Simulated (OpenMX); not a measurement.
# KBr (Pm-3m) in OpenMX: settings compared

One crystal, KBr, is run at these levels: PBE, PBE+D3; tasks: single point.

All numbers are computed with OpenMX 3.8.5; they aren't measurements. Logs are shortened: lines on timing, memory, paths and dates and some standing lists are left out, and cuts for length are marked.

**1. The structure**

Symmetry: Pm-3m, No. 221, cubic system. Conventional cell: a = 4.043 Å, b = 4.043 Å, c = 4.043 Å, α = 90.00°, β = 90.00°, γ = 90.00°. Br (site symmetry m-3m) has 8 K at 3.50 Å as nearest neighbours. K (site symmetry m-3m) is surrounded by 8 Br at 3.50 Å.

Measurements of this composition are mostly on another form, of space group No. 225.

**2. Single point, PBE**

The input, run.py:

```python
from ase.io import read
from ase.calculators.openmx import OpenMX

atoms = read('KBr.cif')

def calculator():
    omx = OpenMX(
        label='KBr',
        command='openmx',
        nohup=True,
        xc='GGA-PBE',
        kpts=(5, 5, 5),
        system_currentdirectory='./',
        data_path='./DFT_DATA13',
        level_of_fileout=1,
        definition_of_atomic_species=[['Br', 'Br7.0-s3p2d2', 'Br_PBE13'], ['K', 'K10.0-s3p2d1', 'K_PBE13']],
        atoms_speciesandcoordinates_unit='Ang',
        atoms_speciesandcoordinates=[['1', 'Br', '0', '0', '0', 3.5, 3.5], ['2', 'K', '0', '0', '0', 4.5, 4.5]],
        scf_spinpolarization='off',
        scf_electronictemperature=580.226,
        scf_energycutoff=300.0,
        scf_maxiter=100,
        scf_eigenvaluesolver='band',
        scf_mixing_type='rmm-diisk',
        scf_init_mixing_weight=0.05,
        scf_min_mixing_weight=0.001,
        scf_max_mixing_weight=0.3,
        scf_mixing_history=25,
        scf_mixing_startpulay=8,
        scf_criterion=1e-08,
    )
    return omx

atoms.calc = calculator()
print('stress_eV_A3', atoms.get_stress().round(8).tolist())
print('forces_eV_A', atoms.get_forces().round(6).tolist())
print('energy_eV', round(atoms.get_potential_energy(), 6))
```

The input, KBr.cif:

```cif
data_KBr
_cell_length_a 4.04349900
_cell_length_b 4.04349900
_cell_length_c 4.04349900
_cell_angle_alpha 90.00000000
_cell_angle_beta 90.00000000
_cell_angle_gamma 90.00000000
_space_group_name_H-M_alt 'P1'
_space_group_name_Hall 'P 1'
_space_group_IT_number 1
loop_
_space_group_symop_operation_xyz
'x,y,z'
loop_
_atom_site_label
_atom_site_type_symbol
_atom_site_symmetry_multiplicity
_atom_site_Wyckoff_symbol
_atom_site_fract_x
_atom_site_fract_y
_atom_site_fract_z
_atom_site_occupancy
Br1 Br 1 a 0.5000000000 0.5000000000 0.5000000000 1
K1 K 1 a 0.0000000000 0.0000000000 0.0000000000 1
```

Potentials or basis: OpenMX 2013 PBE set, Br7.0-s3p2d2, K10.0-s3p2d1, grid cutoff 300 Ry.

The run is started by

```
> python run.py > run.log
```

Log:

```text
Required cutoff energy (Ryd) for 3D-grids = 300.0000
      Used cutoff energy (Ryd) for 3D-grids = 298.1851, 298.1851, 298.1851
  Num. of grids of a-, b-, and c-axes = 42, 42, 42

  Num.Grid1.    42
  Num.Grid2.    42
  Num.Grid3.    42

  Cell_Volume =    446.137292625634 (Bohr^3)
  GridVol     =      0.006021721367 (Bohr^3)
  Cell vectors (bohr) of the grid cell (gtv)
    gtv_a =  0.181931074883,  0.000000000000,  0.000000000000
    gtv_b =  0.000000000000,  0.181931074883,  0.000000000000
    gtv_c =  0.000000000000,  0.000000000000,  0.181931074883
    |gtv_a| =  0.181931074883
    |gtv_b| =  0.181931074883
    |gtv_c| =  0.181931074883

***********************************************************

***********************************************************
                  SCF history at MD= 1
***********************************************************

   SCF=   1  NormRD=  1.000000000000  Uele= -10.128245496965
   SCF=   2  NormRD=  0.354979412735  Uele= -10.122150953886
   SCF=   3  NormRD=  0.324715002657  Uele= -10.115901483380
   SCF=   4  NormRD=  0.186948729940  Uele= -10.086776978655
   SCF=   5  NormRD=  0.119888001915  Uele= -10.073077862205
   SCF=   6  NormRD=  0.083512012193  Uele= -10.066600560512
   SCF=   7  NormRD=  0.060441996679  Uele= -10.063462082478
   SCF=   8  NormRD=  0.044237668652  Uele= -10.061867056636
   SCF=   9  NormRD=  0.002395650138  Uele= -10.059832436979
   SCF=  10  NormRD=  0.000406129422  Uele= -10.059193698953
   SCF=  11  NormRD=  0.000029191466  Uele= -10.059216104084
   SCF=  12  NormRD=  0.000000850366  Uele= -10.059219181491
   SCF=  13  NormRD=  0.000000070054  Uele= -10.059219364057
   SCF=  14  NormRD=  0.000000008486  Uele= -10.059219314813
   SCF=  15  NormRD=  0.000000000168  Uele= -10.059219308708

***********************************************************
        Total energy (Hartree) at MD = 1
***********************************************************

  Uele.        -10.059219308708

  Ukin.         14.561505177272
  UH0.        -607.284294390263
  UH1.           0.008061623548
  Una.         -22.020044077515
  Unl.           6.688998243267
  Uxc0.         -4.175335249669
  Uxc1.         -4.175335249669
  Ucore.       573.512189116533
  Uhub.          0.000000000000
  Ucs.           0.000000000000
  Uzs.           0.000000000000
  Uzo.           0.000000000000
  Uef.           0.000000000000
  UvdW           0.000000000000
  Utot.        -42.884254806496

  Note:
[... 19 lines left out ...]
  (see also PRB 72, 045121(2005) for the energy contributions)

  Chemical potential (Hartree)      -0.195312500000

***********************************************************
           Eigenvalues (Hartree) of SCF KS-eq.
***********************************************************

   Chemical Potential (Hatree) =  -0.19531250000000
   Number of States            =  16.00000000000000
   Eigenvalues
              Up-spin           Down-spin

   kloop=0
   k1=  -0.40000 k2=  -0.40000 k3=  -0.40000

    1   -1.31284279906333  -1.31284279906333
    2   -0.71592949790173  -0.71592949790173
    3   -0.70875096417738  -0.70875096417738
    4   -0.70875094066732  -0.70875094066732
    5   -0.70758453212374  -0.70758453212374
    6   -0.30742836549175  -0.30742836549175
    7   -0.30742824188091  -0.30742824188091
    8   -0.30635777496804  -0.30635777496804
    9    0.00055358984998   0.00055358984998
   10    0.01456689650346   0.01456689650346
   11    0.01456718873042   0.01456718873042
   12    0.07189637015422   0.07189637015422
   13    0.08405039221331   0.08405039221331
   14    0.08405064900097   0.08405064900097
   [... 19 higher levels ...]

   kloop=1
   k1=  -0.40000 k2=  -0.40000 k3=  -0.20000

    1   -1.31298481600718  -1.31298481600718
    2   -0.72072733464322  -0.72072733464322
    3   -0.70936296411577  -0.70936296411577
    4   -0.70618731275439  -0.70618731275439
    5   -0.70530681259550  -0.70530681259550
    6   -0.30875271658997  -0.30875271658997
    7   -0.30694190120192  -0.30694190120192
    8   -0.28032724831629  -0.28032724831629
    9   -0.03526914101195  -0.03526914101195
   10    0.01959101827988   0.01959101827988
   11    0.03347261127265   0.03347261127265
   12    0.03623295792172   0.03623295792172
   13    0.09099504518372   0.09099504518372
   14    0.09160398265086   0.09160398265086
   [... 19 higher levels ...]

   [... 60 further k-points ...]

   kloop=62
   k1=   0.00000 k2=  -0.00000 k3=   0.00000

    1   -1.31384401867713  -1.31384401867713
    2   -0.72683594258217  -0.72683594258217
    3   -0.70501114814783  -0.70501114814783
    4   -0.70501114690532  -0.70501114690532
    5   -0.70501114612352  -0.70501114612352
    6   -0.26755510298389  -0.26755510298389
    7   -0.26755510006436  -0.26755510006436
    8   -0.26755508861510  -0.26755508861510
    9   -0.11494906490234  -0.11494906490234
   10   -0.04430424480401  -0.04430424480401
   11   -0.04430422766167  -0.04430422766167
   12    0.09944235033077   0.09944235033077
   13    0.09944235161853   0.09944235161853
   14    0.09944235263900   0.09944235263900
   [... 19 higher levels ...]

***********************************************************
                   Mulliken populations
***********************************************************

  Total spin moment (muB)   0.000000000

                    Up spin      Down spin     Sum           Diff
      1   Br      3.651637882  3.651637882   7.303275764   0.000000000
      2    K      4.348362118  4.348362118   8.696724236   0.000000000

 Sum of MulP: up   =     8.00000 down          =     8.00000
              total=    16.00000 ideal(neutral)=    16.00000

  Decomposed Mulliken populations

    1   Br          Up spin      Down spin     Sum           Diff
            multiple
  s           0    0.974242304  0.974242304   1.948484608   0.000000000
   sum over m      0.974242304  0.974242304   1.948484608   0.000000000
  s           1   -0.002488596 -0.002488596  -0.004977192   0.000000000
   sum over m     -0.002488596 -0.002488596  -0.004977192   0.000000000
  s           2    0.000705276  0.000705276   0.001410551   0.000000000
   sum over m      0.000705276  0.000705276   0.001410551   0.000000000
   sum over m+mul  0.972458984  0.972458984   1.944917967   0.000000000
  px          0    0.890123205  0.890123205   1.780246411   0.000000000
  py          0    0.890122980  0.890122980   1.780245960   0.000000000
  pz          0    0.890123048  0.890123048   1.780246096   0.000000000
   sum over m      2.670369234  2.670369234   5.340738467   0.000000000
  px          1    0.000638252  0.000638252   0.001276505   0.000000000
  py          1    0.000638163  0.000638163   0.001276326   0.000000000
  pz          1    0.000638180  0.000638180   0.001276360   0.000000000
   sum over m      0.001914595  0.001914595   0.003829191   0.000000000
   sum over m+mul  2.672283829  2.672283829   5.344567658   0.000000000
  d3z^2-r^2   0    0.002997599  0.002997599   0.005995198   0.000000000
  dx^2-y^2    0    0.002997601  0.002997601   0.005995202   0.000000000
  dxy         0    0.000517987  0.000517987   0.001035973   0.000000000
  dxz         0    0.000517987  0.000517987   0.001035973   0.000000000
  dyz         0    0.000517987  0.000517987   0.001035974   0.000000000
   sum over m      0.007549160  0.007549160   0.015098320   0.000000000
  d3z^2-r^2   1    0.001945843  0.001945843   0.003891686   0.000000000
  dx^2-y^2    1    0.001945847  0.001945847   0.003891693   0.000000000
  dxy         1   -0.001515258 -0.001515258  -0.003030517   0.000000000
  dxz         1   -0.001515256 -0.001515256  -0.003030512   0.000000000
  dyz         1   -0.001515266 -0.001515266  -0.003030531   0.000000000
   sum over m     -0.000654090 -0.000654090  -0.001308181   0.000000000
   sum over m+mul  0.006895070  0.006895070   0.013790139   0.000000000

    2    K          Up spin      Down spin     Sum           Diff
            multiple
  s           0    1.006379911  1.006379911   2.012759823   0.000000000
   sum over m      1.006379911  1.006379911   2.012759823   0.000000000
  s           1    0.112005136  0.112005136   0.224010272   0.000000000
   sum over m      0.112005136  0.112005136   0.224010272   0.000000000
  s           2    0.003117492  0.003117492   0.006234983   0.000000000
   sum over m      0.003117492  0.003117492   0.006234983   0.000000000
   sum over m+mul  1.121502539  1.121502539   2.243005077   0.000000000
  px          0    1.002208660  1.002208660   2.004417320   0.000000000
  py          0    1.002208650  1.002208650   2.004417299   0.000000000
  pz          0    1.002208652  1.002208652   2.004417304   0.000000000
   sum over m      3.006625961  3.006625961   6.013251923   0.000000000
  px          1    0.041978972  0.041978972   0.083957943   0.000000000
  py          1    0.041979269  0.041979269   0.083958538   0.000000000
  pz          1    0.041979221  0.041979221   0.083958441   0.000000000
   sum over m      0.125937461  0.125937461   0.251874922   0.000000000
   sum over m+mul  3.132563423  3.132563423   6.265126845   0.000000000
  d3z^2-r^2   0    0.008843925  0.008843925   0.017687851   0.000000000
  dx^2-y^2    0    0.008843922  0.008843922   0.017687844   0.000000000
  dxy         0    0.025536091  0.025536091   0.051072182   0.000000000
  dxz         0    0.025536069  0.025536069   0.051072138   0.000000000
  dyz         0    0.025536149  0.025536149   0.051072298   0.000000000
   sum over m      0.094296156  0.094296156   0.188592313   0.000000000
   sum over m+mul  0.094296156  0.094296156   0.188592313   0.000000000

***********************************************************
       xyz-coordinates (Ang) and forces (Hartree/Bohr)
***********************************************************

<coordinates.forces
  2
    1    Br     2.02175   2.02175   2.02175  -0.000000000012  0.000000000000 -0.000000000000
    2     K     0.00000   0.00000   0.00000   0.000000000012  0.000000000000  0.000000000000
coordinates.forces>

***********************************************************
       Fractional coordinates of the final structure
***********************************************************

     1     Br     0.50000000000000   0.50000000000000   0.50000000000000
     2      K     0.00000000000000   0.00000000000000   0.00000000000000
```

Wall time 64 s (1 thread of Arm Neoverse V2, shared host); peak memory 1 GiB.

Results:

```
Free energy            : -1166.9400 eV
Pressure               : -0.1 GPa
Band gap on the k mesh : 3.93 eV, indirect (least direct gap 4.15 eV)
Mulliken charges       : Br -0.30; K +0.30 e
```

Levels at points of the mesh, in eV from the valence-band top:
```tsv
k point	band 6	band 7	band 8	band 9	band 10	band 11
(0.00, 0.00, 0.00)	-0.22	-0.22	-0.22	3.93	5.85	5.85
```

Caveat: Mulliken charges move with the basis; an odd mesh through Γ misses points on the zone boundary, where band edges often lie; the basis of atomic orbitals isn't converged, which shifts pressures, moduli and gaps. Expect the measured gap to be larger: semilocal functionals such as PBE lack the derivative discontinuity.

**3. Single point, PBE+D3**

Edit run.py of step 2 so:

```diff
@@ -2,2 +2,4 @@
 from ase.calculators.openmx import OpenMX
+from ase.calculators.mixing import SumCalculator
+from dftd3.ase import DFTD3
 
@@ -31,3 +33,3 @@
     )
-    return omx
+    return SumCalculator([omx, DFTD3(method='pbe', damping='d3zero')])
 
@@ -37 +39,2 @@
 print('energy_eV', round(atoms.get_potential_energy(), 6))
+print('dispersion_eV', round(atoms.calc.mixer.calcs[1].get_potential_energy(atoms), 6))
```

KBr.cif is that of step 2.

Potentials or basis: OpenMX 2013 PBE set, Br7.0-s3p2d2, K10.0-s3p2d1, grid cutoff 300 Ry.

The run is started by

```
> python run.py > run.log
```

Run time: 62 s. Hardware: 1 thread of Arm Neoverse V2, shared host; peak memory 1 GiB.

The run converged. Its results:

```yaml
Free_energy: -1167.4375 eV
Pressure: -0.1 GPa
Band_gap_on_the_k_mesh: 3.93 eV, indirect (least direct gap 4.15 eV)
Mulliken_charges: Br -0.30; K +0.30 e
Dispersion_energy_per_atom: -0.249 eV
```

Levels at points of the mesh, in eV from the valence-band top:
| k point | band 4 | band 5 | band 6 | band 7 | band 8 | band 9 | band 10 | band 11 | band 12 | band 13 |
| --- | --- | --- | --- | --- | --- | --- | --- | --- | --- | --- |
| (0.00, 0.00, 0.00) | -12.12 | -12.12 | -0.22 | -0.22 | -0.22 | 3.93 | 5.85 | 5.85 | 9.77 | 9.77 |

Caveat: Mulliken charges move with the basis; an odd mesh through Γ misses points on the zone boundary, where band edges often lie; the basis of atomic orbitals isn't converged, which shifts pressures, moduli and gaps.
